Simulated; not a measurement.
GdFeC₂ (Amm2); volume scaled by 1.25.

```
CELL_PARAMETERS angstrom
3.98106 0.00000 0.00000
0.00000 2.45199 3.22376
0.00000 -2.45199 3.22376
ATOMIC_POSITIONS crystal
Gd 0.00000 0.99370 0.99370
Fe 0.50000 0.39068 0.39068
C 0.50000 0.54620 0.85441
C 0.50000 0.85441 0.54620
```

The reference geometry is a structure from the Materials Project; nothing is relaxed.

Functional, mesh and filling: PBEsol, 9×9×9 k mesh, Fermi–Dirac smearing of 0.05 eV. AE-PAW is all-electron PAW on datasets made for the crystal. Site moments are integrated in spheres about the atoms. Start moments (μB): Gd1 7, Fe2 -3.

Iteration by iteration:

| iteration | Harris–Foulkes energy less the last (meV) | density residual (eV) | M (μB) | ∫|m| (μB) |
| --- | --- | --- | --- | --- |
| 1 | 9.752 | 5.8e-02 | 5.3213 | 9.1235 |
| 2 | 8.347 | 3.2e-02 | 5.4087 | 9.1888 |
| 3 | -4.508 | 9.7e-02 | 5.2734 | 9.1288 |
| 4 | -28.768 | 4.4e-01 | 5.5646 | 9.1228 |
| 5 | 3.394 | 5.6e-03 | 5.4253 | 9.1687 |
| 6 | -0.176 | 7.3e-03 | 5.4366 | 9.1596 |
| 7 | -0.035 | 1.2e-03 | 5.4216 | 9.1553 |
| 8 | -0.025 | 1.7e-04 | 5.4104 | 9.1525 |
| 9 | -0.001 | 1.1e-05 | 5.4143 | 9.1527 |
| 10 | 0.000 | 3.4e-06 | 5.4162 | 9.1524 |
| 11 | 0.000 | 8.6e-07 | 5.4164 | 9.1519 |
| 12 | 0.000 | 6.7e-08 | 5.4165 | 9.1516 |

Site moments (μB): Gd1 6.95, Fe2 -1.67, C3 0.01, C4 0.01. Cell moment 5.42 μB.

Without U a semilocal functional puts the f levels too near the Fermi level, which can change moments and the order of magnetic states; site and cell moments are spin moments. Spin–orbit coupling is left out although heavy atoms are present. With open f shells a run can end in a state that isn't the lowest. None of this fixes the real material's magnetic order: only patterns that fit the cell were computed, at zero temperature, with a functional that can overstate moments.

Run time: the run behind this (4 atoms in its input) took 4.6 min on 2 threads of Arm Neoverse V2, with a peak memory of 3.2 GiB. The command was `dft run input.yaml --threads 2 --pin off --max-ram 6144MiB --backend cpu --events-out ev --progress --plain --runs-dir out`. The host was shared with other jobs. The program was a development build.
